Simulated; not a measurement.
Runs of the program on CaCd. It takes space group Pm-3m (No. 221, cubic). The conventional cell has a = 3.809 Å, b = 3.809 Å, c = 3.809 Å, α = 90.00°, β = 90.00°, γ = 90.00°. Cd (site symmetry m-3m) has 8 Ca at 3.30 Å as nearest neighbours. Ca (site symmetry m-3m) has 8 Cd at 3.30 Å as nearest neighbours. The cell comes from a database or a generator and needn't be the stable form of this composition.

```csv
task,level,spin,cell,cutoff (eV),smearing,gap on the mesh (eV),pressure (GPa),relaxed volume (Å³/atom)
single point,RPBE,off,as given,151,gaussian 0.1 eV,none,2.8,-
relaxation of cell and atoms,BLYP+D4,off,relaxed,-,fermi-dirac 0.05 eV,-,0.0,(a)
single point,PBE,off,as given,151,gaussian 0.02 eV,none,1.0,-
relaxation of cell and atoms,RPBE+D4,"collinear, ferromagnetic start",relaxed,-,methfessel-paxton 0.1 eV,-,0.0,28.20
```

Alike in all rows: potentials or basis all-electron LAPW, scalar-relativistic; k mesh 7 × 7 × 7; basis error allowed 0.001 eV/atom.

Estimate the missing entries.

(a) 27.76.

Caveats: the starting moments weren't kept (some runs).

A k mesh can miss the band edges, and the runs leave out spin-orbit coupling on Cd.

A gap of «none» marks a metal or a gap under the smearing width.

Wall times with 2 atoms in the input: PBE single point, 3.9 s; RPBE single point, 4 s; BLYP+D4 cell relaxation, 8.5 s; RPBE+D4 cell relaxation, 23 s. They ran on one thread of Arm Neoverse V1. Each time covers all that its run computed. The hosts were shared, and the program was a development build.
